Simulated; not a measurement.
A plane-wave DFT run (scalar-relativistic PAW potentials unless the input names others): input and command.

```yaml
crystal:
  lattice:
    - [1.604535922, 0.9263792465, 8.1814263633]
    - [-1.604535922, 0.9263792465, 8.1814263633]
    - [0.0, -1.852758493, 8.1814263633]
  atoms:
    - { symbol: Mg, position: [0.7830133591, 0.7830133591, 0.7830133591] }
    - { symbol: Sc, position: [0.9958017171, 0.9958017171, 0.9958017171] }
    - { symbol: Al, position: [0.2130345022, 0.2130345022, 0.2130345022] }
    - { symbol: O, position: [0.878872592, 0.878872592, 0.878872592] }
    - { symbol: O, position: [0.1376569166, 0.1376569166, 0.1376569166] }
    - { symbol: O, position: [0.7036550386, 0.7036550386, 0.7036550386] }
    - { symbol: O, position: [0.2876625346, 0.2876625346, 0.2876625346] }
basis:
  ecutwfc: 500
kpoints:
  mp_grid: { grid: [12, 12, 12] }
hamiltonian:
  xc: r2scan
scf:
  occupations: { method: fixed }
  max_iter: 100
output:
  forces: true
  eigenvalues: true
  stress: true
```

```bash
dft run input.yaml --threads 2 --pin off --max-ram 5120MiB --backend cpu --events-out ev --progress --plain --runs-dir out
```

Abridged log:
```
Pseudopotentials: kind: paw
Pseudopotential: Mg, paw, valence charge 10, recommended cutoff 500 eV (meta_gga)
Pseudopotential: Sc, paw, valence charge 11, recommended cutoff 500 eV (meta_gga)
Pseudopotential: Al, paw, valence charge 3, recommended cutoff 500 eV (meta_gga)
Pseudopotential: O, paw, valence charge 6, recommended cutoff 500 eV (meta_gga)
Functional definition: r2SCAN
Crystal: 7 atoms, lattice volume = 72.966 Å³
Basis set: ecut = 500 eV, 1859 PW (Γ), FFT grids on a1−a3, a2−a3, a3, exchange–correlation on 96×96×256 points (64 copies of the dense FFT grid, shifted against one another)
Bands: 31, of which v1, the nominal top of the filled ones, is band 24 counted from 1 (23 counted from 0)
Symmetry: 6 space group operations
Space group: R3m (ITA 160), of the structure as read, at distance tolerance 4.2e-5 Å
k-points: 189 of 1728 (time reversal used)
Initial density: superposition of atomic densities (neutral atoms: chi_scale 0, normalization atom), corrected by the library's trained network
Initial wavefunctions: pseudopotential atomic-orbital guess
Functional: x = r2scan, c = r2scan; τ floored in thin density (d = 2e-4 eV/Å³)
SCF iter   1: F=—  HF=-6894.717426 eV  |F-HF|=—  |Δ(HF+E_count)|=         —  Δρ=1.24e-2  dr2=1.16e-1  dr2_τ=3.78e-1  ethr=1.77e-3  ⟨swp⟩=4.2  Hψ=21772  notcnv=0  defer=751
SCF iter   2: F=—  HF=-6894.952667 eV  |F-HF|=—  |Δ(HF+E_count)|=   2.35e-1  Δρ=5.73e-3  dr2=1.28e-2  dr2_τ=3.15e-3  ethr=2.43e-4  ⟨swp⟩=2.2  Hψ=11458  notcnv=0  defer=790
SCF iter   3: F=—  HF=-6894.951541 eV  |F-HF|=—  |Δ(HF+E_count)|=   1.13e-3  Δρ=2.35e-3  dr2=2.27e-3  dr2_τ=3.16e-4  ethr=2.67e-5  ⟨swp⟩=2.6  Hψ=9337  notcnv=0  defer=746
automatic band count: iteration 3 solves 30 bands in place of 31: the levels show a gap, and the empty bands left out lie too high to hold charge; the band table lists the bands solved (type scf.n_extra_bands for more)
SCF iter   4: F=—  HF=-6894.951421 eV  |F-HF|=—  |Δ(HF+E_count)|=   1.20e-4  Δρ=6.65e-4  dr2=2.26e-4  dr2_τ=4.88e-5  ethr=4.73e-6  ⟨swp⟩=2.3  Hψ=8506  notcnv=0  defer=752
SCF iter   5: F=—  HF=-6894.951402 eV  |F-HF|=—  |Δ(HF+E_count)|=   1.89e-5  Δρ=1.69e-4  dr2=1.47e-5  dr2_τ=3.09e-6  ethr=4.72e-7  ⟨swp⟩=2.1  Hψ=8742  notcnv=0  defer=751
SCF iter   6: F=—  HF=-6894.951403 eV  |F-HF|=—  |Δ(HF+E_count)|=   1.87e-6  Δρ=5.98e-5  dr2=2.04e-6  dr2_τ=3.36e-7  ethr=3.05e-8  ⟨swp⟩=2.0  Hψ=9026  notcnv=0  defer=173
SCF iter   7: F=—  HF=-6894.951404 eV  |F-HF|=—  |Δ(HF+E_count)|=   5.34e-8  Δρ=2.21e-5  dr2=2.30e-7  dr2_τ=4.52e-8  ethr=4.24e-9  ⟨swp⟩=2.0  Hψ=8415  notcnv=0  defer=173
SCF iter   8: F=-6894.951404 eV  HF=-6894.951404 eV  |F-HF|=1.26e-9  |Δ(HF+E_count)|=   1.45e-8  Δρ=5.19e-6  dr2=1.67e-8  dr2_τ=1.57e-9  ethr=2.08e-10  ⟨swp⟩=8.4  Hψ=24811  notcnv=0
SCF 1 converged in 8 iterations: F = -6894.951404 eV  dr2 = 1.67e-8
SCF converged after 8 iterations
Free energy (F): -6894.951404 eV
Harris-Foulkes:  -6894.951404 eV  (|F-HF|=1.26e-9)
Internal energy: -6894.951404 eV  (E = F + TS)
E sigma→0 (E₀):  -6894.951404 eV
Fermi energy:    7.203525 eV
--- Forces (eV/Å), atoms counted from 1 ---
  atom   1  Mg     0.00000000     0.00000000     0.00550585
  atom   2  Sc     0.00000000     0.00000000     0.00522632
  atom   3  Al     0.00000000     0.00000000     0.00643827
  atom   4  O      0.00000000     0.00000000    -0.00332527
  atom   5  O      0.00000000     0.00000000    -0.00405033
  atom   6  O      0.00000000     0.00000000    -0.00598522
  atom   7  O      0.00000000     0.00000000    -0.00329976
--- Stress (GPa, compression-positive) ---
        5.842798       0.000000       0.000000
        0.000000       5.842798       0.000000
        0.000000       0.000000       5.855471
  P = ⅓ Tr σ = 5.8470 GPa (58.470 kbar)
```

One setting here is unusual or wrong in general: fixed occupations typed without regard to the gap (scf.occupations: {"method": "gaussian", "width": 0.02} → {"method": "fixed"}). For this cell it did little harm to the result: the run converged in 8 SCF iterations with an energy at zero smearing within 0.01 meV/atom of the reference's, pressure 5.85 GPa, largest force 0.006 eV/Å, gap on the mesh 5.19 eV. A reference run on usual settings, whose relaxation ended at this geometry, converged, and the end of its own relaxation has pressure 5.85 GPa, largest force 0.006 eV/Å, gap on the mesh 5.19 eV (its cell was held, or driven to that pressure on purpose).

It took 35 s on 2 threads of Arm Neoverse V2, on a shared host, peak memory 0.74 GiB.